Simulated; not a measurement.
# MoSe2 (R3m): notebook

The runs below take MoSe2 through single point, with LDA+U.

Everything below comes from runs of the program. Logs are shortened: lines on timing, memory, paths and dates and some standing lists are left out, and cuts for length are marked.

### Step 1. The cell of the first run

The structure is trigonal, space group R3m (No. 160). Conventional cell: a = 3.292 Å, b = 3.292 Å, c = 19.392 Å, α = 90.00°, β = 90.00°, γ = 120.00°. Mo (site symmetry 3m) has 6 Se at 2.49 Å as nearest neighbours. Se (site symmetry 3m) is surrounded by 3 Mo at 2.49 Å. Around Se (site symmetry 3m) lie 3 Mo at 2.49 Å.

Measurements of this composition are mostly on another form, of space group No. 194.

### Step 2. Single point, LDA+U, collinear spin, antiferromagnetic start (another cell of the same crystal, with 6 atoms)

Input file input.yaml:

```yaml
crystal:
  lattice:
    - [-1.64600053, -0.95031885, 12.92799674]
    - [1.64600053, -0.95031885, 12.92799674]
    - [0.0, 1.9006377, 12.92799674]
  atoms:
    - { symbol: Mo, position: [0.33335, 0.33335, 0.33335], spin: 1.0 }
    - { symbol: Mo, position: [0.83335, 0.83335, 0.83335], spin: -1.0 }
    - { symbol: Se, position: [0.1251833334, 0.1251833334, 0.1251833334] }
    - { symbol: Se, position: [0.6251833334, 0.6251833333, 0.6251833334] }
    - { symbol: Se, position: [0.20835, 0.20835, 0.20835] }
    - { symbol: Se, position: [0.70835, 0.70835, 0.70835] }
hamiltonian:
  xc: lda
  pseudopotentials: { kind: paw }
  hubbard: { sites: [{ species: Mo, l: d, u_eff: 6.0 }] }
magnetization:
  spin_polarized: true
kpoints:
  mp_grid: { grid: [7, 7, 7] }
scf:
  occupations: { method: gaussian, width: 0.05 }
output:
  forces: true
  stress: true
  eigenvalues: true
```

Potentials or basis: built-in PAW.

Command:

```console
> dft run input.yaml --threads 2 --pin off --max-ram 5632MiB --backend cpu --events-out ev --progress --plain --runs-dir out
```

Output:

```text
Warning: RAYON_NUM_THREADS=2 ignored (pool sized by the plan → 2); use --threads N
basis.fft_grid_basis auto: the FFT boxes are laid along the combinations [[1, 0, -1], [0, 1, -1], [0, 0, 1]] of the cell's own vectors, 3.292, 3.292 and 13.067 Å long. The dense box has 24×24×90 points. Along the cell's own vectors, as sized, it would have 90×90×90, 14.06 times as many. Of the 6 symmetry operations that the crystal satisfies within crystal.symmetry.tolerance (time reversal apart; of a slab, those that keep its plane) the dense box along the cell's own vectors carries 6, and the one as laid loses 4 of those. basis.fft_grid_basis: typed keeps the cell's own vectors: state it where this run's energies or levels are differenced outside the engine with another run's, or held beside a run that keeps those vectors.
Mo: projections on atomic orbitals take those of the free atom [Ar 3d10] 4s2 4p6 4d5 5s1, of charge +0.00 (hamiltonian.pseudopotentials.projection_atoms); the dataset's partial waves leave at most 6.0e-6 of an orbital's norm unspanned inside its sphere
Se: projections on atomic orbitals take those of the free atom [Ar] 3d10 4s2 4p4, of charge +0.00 (hamiltonian.pseudopotentials.projection_atoms); the dataset's partial waves leave at most 2.3e-6 of an orbital's norm unspanned inside its sphere
Engine: dft, x86_64-unknown-linux-gnu
Pseudopotentials: kind: paw
Pseudopotential: Mo, paw, valence charge 14, recommended cutoff 420 eV (normal), Mo.paw
Pseudopotential: Se, paw, valence charge 16, recommended cutoff 420 eV (normal), Se.paw
Functional definition: SPW92
  exchange = slater_x
  correlation = pw_c
Crystal: 6 atoms, lattice volume = 121.334 Å³
Basis set: ecut = 420 eV, 2407 PW (Γ), FFT grids on a1−a3, a2−a3, a3
Bands: 57, of which v1, the nominal top of the filled ones, is band 46 counted from 1 (45 counted from 0)
Symmetry: 6 space group operations
Space group: R3m (ITA 160), of the structure as read, at distance tolerance 5.0e-5 Å
Magnetic group: BNS 160.68 (UNI 1298), of the structure as read, at distance tolerance 5.0e-5 Å
k-points: 44 of 343 (time reversal used)
Non-local potential: Mo, projectors of the file, l = 0: 3, l = 1: 2, l = 2: 2, l = 3: 1
Non-local potential: Se, projectors of the file, l = 0: 2, l = 1: 2, l = 2: 3, l = 3: 1
PAW form: soft (Blöchl's): semilocal exchange-correlation on the pseudo side does not see the compensation charge
PAW frozen core: Mo, regenerated for the run's functional, and the local potential with it (the file was generated under x = pbe(κ = 0.804, μ = 0.2195149727645171), c = pbe(β = 0.06672455060314922))
PAW frozen core: Se, regenerated for the run's functional, and the local potential with it (the file was generated under x = pbe(κ = 0.804, μ = 0.2195149727645171), c = pbe(β = 0.06672455060314922))
PAW one-centre angular grid: Mo, 590 points (default); XC on 64 Gauss nodes
PAW one-centre angular grid: Se, 590 points (default); XC on 64 Gauss nodes
Initial density: superposition of atomic densities (chi_scale 0.1, normalization cell)
Starting moments: Σ|m| = 2 μB on 2 of 6 sites
Starting magnetic order: antiferromagnet; a translation exchanges its spin sublattices: spin-degenerate at every k-point
Initial wavefunctions: pseudopotential atomic-orbital guess
Functional: x = slater, c = lda
WARN: the translation (0.5, 0.5, 0.5) carries every atom to within crystal.symmetry.tolerance of an atom of its element with the starting moment reversed, but both spin channels are solved: site 3 translated lies 5.77e-11 (fractional; 1.29e-9 Å) from site 2 (counted from 0 in this solve's list of atoms, which can differ from the deck's where the deck declares a space group, asks for a supercell or sets defects), and one channel is solved only where every such distance is under 5.68e-14 (fractional). A two-channel solve makes about twice the Hamiltonian applications of a one-channel solve. Where the deck types every atom, coordinates typed digit for digit as the partner's plus the translation, between 0 and 1 (0.2553 and 0.7553), lie under that distance; relaxed ones, or ones converted from Cartesian, may not. crystal.symmetry.spin_inversion_symmetry: false solves both channels without this notice (see the input reference for what else it changes)
SCF iter   1: F=—  HF=-31209.644936 eV  |F-HF|=—  |Δ(HF+E_count)|=         —  Δρ=4.05e-2 (↑4.05e-2 ↓4.05e-2)  dr2=8.20e0  dr2_m=4.81e-1  M=0.000 μB ∫|m|=1.453 μB  β_m=0.30  ethr=3.10e-3  ⟨swp⟩=6.2  Hψ=17795  notcnv=0  defer=10
preconditioner: auto → Resta (q_TF=auto, 2.605 Å⁻¹)  ε∞=5.3  [insulator: Δε(μ)=0.295 eV  Ē_g=9.699 eV  σ=0.050 eV  W_gap=1.00  n_scr=46 (ndim 8)  ℏωp=20.2 eV  f_vac=0.029  D(μ)=0.00/eV (n_scr^D=0)  ε∞_Penn≈5.3]
spin=Collinear: Resta preconditioning applied to the charge; magnetization (m = ρ↑ − ρ↓) channel mixes plain (no charge-response kernel on spin).
SCF iter   2: F=—  HF=-31208.324111 eV  |F-HF|=—  |Δ(HF+E_count)|=    1.32e0  Δρ=2.27e-2 (↑2.27e-2 ↓2.27e-2)  dr2=1.68e0  dr2_m=2.37e-1  M=0.000 μB ∫|m|=1.409 μB  β_m=0.30  ethr=3.10e-3  ⟨swp⟩=2.2  Hψ=7539  notcnv=0  defer=266
SCF iter   3: F=—  HF=-31208.089069 eV  |F-HF|=—  |Δ(HF+E_count)|=   2.35e-1  Δρ=1.36e-2 (↑1.36e-2 ↓1.36e-2)  dr2=6.86e-1  dr2_m=1.25e-1  M=0.000 μB ∫|m|=1.322 μB  β_m=0.30  ethr=1.83e-3  ⟨swp⟩=2.0  Hψ=6628  notcnv=0  defer=266
SCF iter   4: F=—  HF=-31208.061667 eV  |F-HF|=—  |Δ(HF+E_count)|=   2.74e-2  Δρ=9.62e-3 (↑9.62e-3 ↓9.62e-3)  dr2=2.37e-1  dr2_m=7.81e-2  M=0.000 μB ∫|m|=1.159 μB  β_m=0.30  ethr=7.46e-4  ⟨swp⟩=2.1  Hψ=7321  notcnv=0  defer=272
[... 123 lines left out ...]
SCF iter   3: F=—  HF=-31207.508506 eV  |F-HF|=—  |Δ(HF+E_count)|=   2.94e-1  Δρ=3.03e-3 (↑3.03e-3 ↓3.01e-3)  dr2=1.03e-1  dr2_m=4.36e-3  M=-0.047 μB ∫|m|=5.871 μB  ethr=2.34e-5  ⟨swp⟩=1.0  Hψ=17210  notcnv=0
an SCF towards Hund's moment on open shells that bore less, with the run's symmetry operations kept, reached no lower state that the run goes on to. This is no proof of a minimum
SCF converged after 12 iterations
Magnetization: 0.0000 μB (46.0000 up, 46.0000 down)
Absolute magnetization: 1.1420 μB (∫|ρ↑−ρ↓|, with the PAW one-centre terms)
Spin contamination: 0.3900 ħ² per cell (⟨S²⟩ above its minimum at these occupations)
Per-site moments (μB) at R_I (Å): [(0.09577833694740508, 1.0273675418874795), (-0.09577945964718765, 1.0273675415428472), (0.04680445352012905, 1.0273675415428472), (-0.04680403256525641, 1.0273675418874795), (0.04837109808763796, 1.0290927071133351), (-0.048370790919420155, 1.0290927071133347)]
Free energy (F): -31208.236447 eV
Harris-Foulkes:  -31208.236447 eV  (|F-HF|=2.41e-9)
Internal energy: -31208.236447 eV  (E = F + TS)
E sigma→0 (E₀):  -31208.236447 eV
Fermi energy:    12.382855 eV
--- Per-component energies (eV) ---
  E_band       = -1667.865089
  E_kinetic    = 1368.915169
  E_local      = -12246.686555  (includes V_loc(G=0)·N_el)
  E_nonlocal   = -2058.297081
  E_hartree    = 5785.498229
  E_xc         = -783.513698
  E_vxc        = -856.860604  (∫ρ·V_xc dr)
  E_hubbard    = 14.124164  (on-site DFT+U / exact-exchange correction)
  E_vhub       = -3.659704  (the Hubbard potential's part of the band-sum identity)
  E_paw        = -13487.729175  (= ΣΔE_a)
  E_vpaw       = 557.732475  (= ΣTr[D̂ρ^β])
  E_aug_tail   = -0.002349  (compensation charges beyond the density's cutoff)
  E_ewald      = -9810.360231
  E_core_change = 9.815082  (= ΣΔE_core)
  E_smearing   = -0.000000  (= −TS)
  E_closure    = 0.000000  (closes the sum)
  Σ components = -31208.236447   (vs F -31208.236447, Δ=0.00e0)
--- Forces (eV/Å), atoms counted from 1 ---
  atom   1  Mo     0.00000000     0.00000000     0.10546324
  atom   2  Mo     0.00000000    -0.00000000     0.10548217
  atom   3  Se     0.00000000    -0.00000000    -0.58141296
  atom   4  Se     0.00000000    -0.00000000    -0.58140435
  atom   5  Se     0.00000000     0.00000000     0.47592889
  atom   6  Se     0.00000000     0.00000000     0.47593816
  max |Σ_I F_I| component: 4.85e-6 eV/Å
--- Stress (GPa, compression-positive) ---
        0.871443       0.000000       0.000000
        0.000000       0.871443       0.000000
        0.000000       0.000000       3.346645
  P = ⅓ Tr σ = 1.6965 GPa (16.965 kbar)
--- Band table (eV; the first three rows and the last of 88) ---
  k-point 0 ↑: bands = ["-48.8648", "-48.7952", "-35.8352", "-35.8352", "-35.8340", "-35.8340", "-35.8245", "-35.8245", "-35.8237", "-35.8237", "-35.7937", "-35.7937", "-35.7924", "-35.7924", "-35.7834", "-35.7834", "-35.7818", "-35.7818", "-35.7779", "-35.7740", "-35.7667", "-35.7634", "-23.0527", "-23.0527", "-23.0334", "-22.8641", "-22.8485", "-22.8485", "-2.8896", "-2.6558", "-1.7782", "-1.4094", "5.1655", "6.2408", "8.6710", "8.6710", "8.8762", "9.7127", "9.7127", "10.3667", "10.4396", "10.4396", "10.5094", "10.5094", "11.3362", "12.0284", "14.6258", "14.6258", "14.7141", "14.7141", "14.7725", "14.7725", "15.1792", "15.1792", "17.1843", "17.6324", "20.0009"]
  k-point 1 ↑: bands = ["-48.8601", "-48.7887", "-35.8351", "-35.8343", "-35.8340", "-35.8332", "-35.8244", "-35.8237", "-35.8237", "-35.8228", "-35.7938", "-35.7937", "-35.7929", "-35.7925", "-35.7836", "-35.7834", "-35.7822", "-35.7819", "-35.7774", "-35.7735", "-35.7663", "-35.7629", "-23.1066", "-23.0649", "-23.0211", "-22.9036", "-22.8605", "-22.8516", "-2.6076", "-2.3829", "-1.6195", "-1.2839", "5.5325", "6.5476", "8.1477", "8.4971", "8.9614", "8.9955", "9.5283", "9.9528", "10.0198", "10.0799", "10.3219", "10.4815", "11.4678", "11.6012", "13.8592", "14.1726", "14.3021", "14.4053", "14.4769", "14.7855", "15.0680", "15.1723", "18.4698", "18.8895", "20.4265"]
  k-point 2 ↑: bands = ["-48.8504", "-48.7751", "-35.8351", "-35.8339", "-35.8324", "-35.8313", "-35.8243", "-35.8235", "-35.8218", "-35.8210", "-35.7942", "-35.7939", "-35.7937", "-35.7927", "-35.7838", "-35.7834", "-35.7832", "-35.7821", "-35.7762", "-35.7726", "-35.7655", "-35.7620", "-23.2256", "-23.0920", "-23.0239", "-22.9934", "-22.8875", "-22.8233", "-1.8818", "-1.6990", "-1.2154", "-0.9753", "6.1845", "6.6962", "7.5920", "7.6562", "7.7825", "8.1191", "9.2909", "9.3429", "9.8327", "9.9419", "10.1110", "10.5075", "10.5564", "10.7386", "13.2335", "13.4967", "14.0083", "14.2802", "14.4669", "15.1371", "15.6909", "15.7931", "18.9764", "19.0337", "19.6333"]
  k-point 43 ↓: bands = ["-48.8602", "-48.7886", "-35.8351", "-35.8343", "-35.8341", "-35.8333", "-35.8244", "-35.8237", "-35.8236", "-35.8227", "-35.7939", "-35.7938", "-35.7929", "-35.7926", "-35.7835", "-35.7834", "-35.7822", "-35.7818", "-35.7774", "-35.7736", "-35.7662", "-35.7629", "-23.1067", "-23.0650", "-23.0210", "-22.9035", "-22.8604", "-22.8516", "-2.5307", "-2.4915", "-1.4640", "-1.4102", "5.7021", "6.2508", "8.1434", "8.9341", "8.9955", "9.0248", "9.1829", "9.9535", "10.0176", "10.0814", "10.2377", "10.6459", "11.2238", "11.6912", "13.9391", "14.1450", "14.2993", "14.3909", "14.4916", "14.7933", "15.0687", "15.1663", "18.6912", "18.7338", "20.6740"]
Occupation matrices written to <dir>
```

It took 4.3 min on 2 threads of AMD EPYC 9R45 (Zen 5), shared host; peak memory 3.7 GiB.

Results:

```yaml
Free_energy: -31208.2364 eV
Pressure: 1.7 GPa
Largest_force: 0.581 eV/Å
Band_gap_on_the_k_mesh: 0.53 eV
Net_moment: 0.00 μB per cell
Absolute_moment: 1.14 μB per cell
Site_moments: Mo +0.10, -0.10; Se +0.05, -0.05 μB
```

Forces on the atoms (eV/Å):
```
Mo   0.000  0.000  0.105
Mo   0.000  0.000  0.105
Se   0.000  0.000 -0.581
Se   0.000  0.000 -0.581
Se   0.000  0.000  0.476
Se   0.000  0.000  0.476
```

Eigenvalues of the final occupation matrices:
```tsv
site	spin	trace	eigenvalues
site 1	1	2.74	0.49 0.49 0.52 0.62 0.62
site 1	2	2.57	0.40 0.40 0.48 0.48 0.81
site 2	1	2.57	0.40 0.40 0.48 0.48 0.81
site 2	2	2.74	0.49 0.49 0.52 0.62 0.62
```

Caveat: the magnetic or orbital state may not be the lowest; odd divisions of the mesh miss points on the zone boundary, where band edges often lie, so the gap on the mesh can be too wide; the PAW data sets come from PBE, with cores solved anew for the run's functional, which leaves a small shift of forces and pressure. A k mesh can miss the band edges.

### Step 3. Single point, LDA+U, collinear spin, ferrimagnetic start (another cell of the same crystal, with 6 atoms)

Input file input.yaml:

```yaml
crystal:
  lattice:
    - [0.0, 1.9006377, 12.92799674]
    - [-3.29200106, 0.0, 0.0]
    - [0.0, -1.9006377, 6.46399837]
  atoms:
    - { symbol: Mo, position: [0.6667, 0.0, 0.6667], spin: 1.0 }
    - { symbol: Mo, position: [0.1667, 0.5, 0.6667], spin: -0.5 }
    - { symbol: Se, position: [0.2503666667, 0.0, 0.2503666667] }
    - { symbol: Se, position: [0.7503666667, 0.5, 0.2503666667] }
    - { symbol: Se, position: [0.4167, 0.0, 0.4167] }
    - { symbol: Se, position: [0.9167, 0.5, 0.4167] }
hamiltonian:
  xc: lda
  pseudopotentials: { kind: paw }
  hubbard: { sites: [{ species: Mo, l: d, u_eff: 6.0 }] }
magnetization:
  spin_polarized: true
kpoints:
  mp_grid: { grid: [4, 6, 7] }
scf:
  occupations: { method: gaussian, width: 0.05 }
output:
  forces: true
  stress: true
  eigenvalues: true
```

Potentials or basis: built-in PAW.

Command:

```console
> dft run input.yaml --threads 2 --pin off --max-ram 5632MiB --backend cpu --events-out ev --progress --plain --runs-dir out
```

It took 87 s on 2 threads of AMD EPYC 9R45 (Zen 5), shared host; peak memory 3.2 GiB.

The run converged. Its results:

```
Free energy            : -31208.5244 eV
Pressure               : 5.3 GPa
Largest force          : 1.060 eV/Å
Band gap on the k mesh : 0.87 eV
Net moment             : 0.00 μB per cell
Absolute moment        : 3.34 μB per cell
Site moments           : Mo +1.08, -1.08; Se +0.06, -0.06 μB
```

Forces in eV/Å, atoms in the order of the input:
```
Mo   0.000 -0.413  0.106
Mo   0.000 -0.413  0.106
Se   0.000  0.202 -1.041
Se   0.000  0.202 -1.041
Se   0.000  0.211  0.935
Se   0.000  0.211  0.935
```

Stress tensor (GPa, compression positive):
```
 3.45  0.00  0.00
 0.00  4.97 -0.04
 0.00 -0.04  7.38
```

Levels at points of the mesh, in eV from the valence-band top:
Spin up:
```tsv
k point	band 44	band 45	band 46	band 47	band 48	band 49
(0.00, 0.00, 0.00)	-0.90	-0.42	-0.37	1.62	2.51	2.77
(0.00, -0.50, 0.00)	-1.56	-1.30	-0.96	1.05	2.22	2.60
(-0.50, 0.00, 0.00)	-1.03	-1.03	-0.55	1.19	1.48	2.63
(-0.50, -0.50, 0.00)	-1.18	-0.77	-0.61	1.11	2.46	2.47
```
Spin down:
```
             k point  band 44  band 45  band 46  band 47  band 48  band 49
  (0.00, 0.00, 0.00)    -0.90    -0.42    -0.37     1.62     2.51     2.77
 (0.00, -0.50, 0.00)    -1.56    -1.30    -0.96     1.05     2.22     2.60
 (-0.50, 0.00, 0.00)    -1.03    -1.03    -0.55     1.19     1.48     2.63
(-0.50, -0.50, 0.00)    -1.18    -0.77    -0.61     1.11     2.46     2.47
```

Eigenvalues of the final occupation matrices:
| site | spin | trace | eigenvalues |
| --- | --- | --- | --- |
| site 1 | 1 | 3.36 | 0.53 0.54 0.62 0.79 0.88 |
| site 1 | 2 | 1.89 | 0.25 0.29 0.45 0.45 0.45 |
| site 2 | 1 | 1.89 | 0.25 0.29 0.45 0.45 0.45 |
| site 2 | 2 | 3.36 | 0.53 0.54 0.62 0.79 0.88 |

Caveat: the magnetic or orbital state may not be the lowest; odd divisions of the mesh miss points on the zone boundary, where band edges often lie, so the gap on the mesh can be too wide; the PAW data sets come from PBE, with cores solved anew for the run's functional, which leaves a small shift of forces and pressure; forces of over 1 eV/Å show positions far from the minimum, so gaps and moduli don't describe the material at rest. A k mesh can miss the band edges.

### Step 4. Single point, LDA+U, collinear spin, antiferromagnetic start (another cell of the same crystal, with 6 atoms)

input.yaml: that of step 3 with these lines changed.

```diff
@@ -7,3 +7,3 @@
     - { symbol: Mo, position: [0.6667, 0.0, 0.6667], spin: 1.0 }
-    - { symbol: Mo, position: [0.1667, 0.5, 0.6667], spin: -0.5 }
+    - { symbol: Mo, position: [0.1667, 0.5, 0.6667], spin: -1.0 }
     - { symbol: Se, position: [0.2503666667, 0.0, 0.2503666667] }
@@ -15,3 +15,3 @@
   pseudopotentials: { kind: paw }
-  hubbard: { sites: [{ species: Mo, l: d, u_eff: 6.0 }] }
+  hubbard: { sites: [{ species: Mo, l: d, u_eff: 2.0 }] }
 magnetization:
@@ -26 +26,5 @@
   eigenvalues: true
+  write_density: true
+  write_potential: true
+  elf: true
+  volumetric_format: npy
```

Command:

```console
> dft run input.yaml --threads 2 --pin off --max-ram 5632MiB --backend cpu --events-out ev --progress --plain --runs-dir out
```

Run time: 42 s. Hardware: 2 threads of AMD EPYC 9R45 (Zen 5), shared host; peak memory 1.1 GiB.

The run converged. Its results:

| Quantity | Value |
| --- | --- |
| Free energy | -31218.0908 eV |
| Pressure | 0.2 GPa |
| Largest force | 0.584 eV/Å |
| Band gap on the k mesh | 0.92 eV |
| Net moment | 0.00 μB per cell |
| Absolute moment | 0.00 μB per cell |

Forces in eV/Å, atoms in the order of the input:
```
Mo   0.000  0.001  0.108
Mo   0.000  0.001  0.108
Se   0.000 -0.001 -0.584
Se   0.000 -0.001 -0.584
Se   0.000  0.000  0.477
Se   0.000  0.000  0.477
```

Stress tensor (GPa, compression positive):
```
-1.44  0.00  0.00
 0.00 -1.46  0.00
 0.00  0.00  3.36
```

Levels at points of the mesh, in eV from the valence-band top:
Spin up:
| k point | band 42 | band 43 | band 44 | band 45 | band 46 | band 47 | band 48 | band 49 | band 50 | band 51 |
| --- | --- | --- | --- | --- | --- | --- | --- | --- | --- | --- |
| (0.00, 0.00, 0.00) | -1.67 | -1.24 | -1.06 | -1.04 | -0.71 | 1.46 | 1.97 | 2.53 | 2.53 | 2.98 |
| (0.00, -0.50, 0.00) | -3.28 | -1.91 | -1.91 | -0.88 | -0.88 | 1.19 | 1.19 | 1.93 | 1.93 | 2.58 |
| (-0.50, 0.00, 0.00) | -2.02 | -1.58 | -1.58 | -1.09 | -1.09 | 1.43 | 1.43 | 1.92 | 1.92 | 2.69 |
| (-0.50, -0.50, 0.00) | -1.89 | -1.23 | -1.23 | -1.04 | -1.04 | 1.51 | 1.51 | 1.83 | 1.83 | 3.57 |
Spin down:
```
             k point  band 43  band 44  band 45  band 46  band 47  band 48  band 49  band 50
  (0.00, 0.00, 0.00)    -1.24    -1.06    -1.04    -0.71     1.46     1.97     2.53     2.53
 (0.00, -0.50, 0.00)    -1.91    -1.91    -0.88    -0.88     1.19     1.19     1.93     1.93
 (-0.50, 0.00, 0.00)    -1.58    -1.58    -1.09    -1.09     1.43     1.43     1.92     1.92
(-0.50, -0.50, 0.00)    -1.23    -1.23    -1.04    -1.04     1.51     1.51     1.83     1.83
```

Eigenvalues of the final occupation matrices:
```tsv
site	spin	trace	eigenvalues
site 1	1	2.66	0.49 0.49 0.54 0.54 0.59
site 1	2	2.66	0.49 0.49 0.54 0.54 0.59
site 2	1	2.66	0.49 0.49 0.54 0.54 0.59
site 2	2	2.66	0.49 0.49 0.54 0.54 0.59
```

Caveat: the magnetic or orbital state may not be the lowest; odd divisions of the mesh miss points on the zone boundary, where band edges often lie, so the gap on the mesh can be too wide; the PAW data sets come from PBE, with cores solved anew for the run's functional, which leaves a small shift of forces and pressure; the starting moments weren't kept. A k mesh can miss the band edges.

(Part 1 of 2 ends here.)
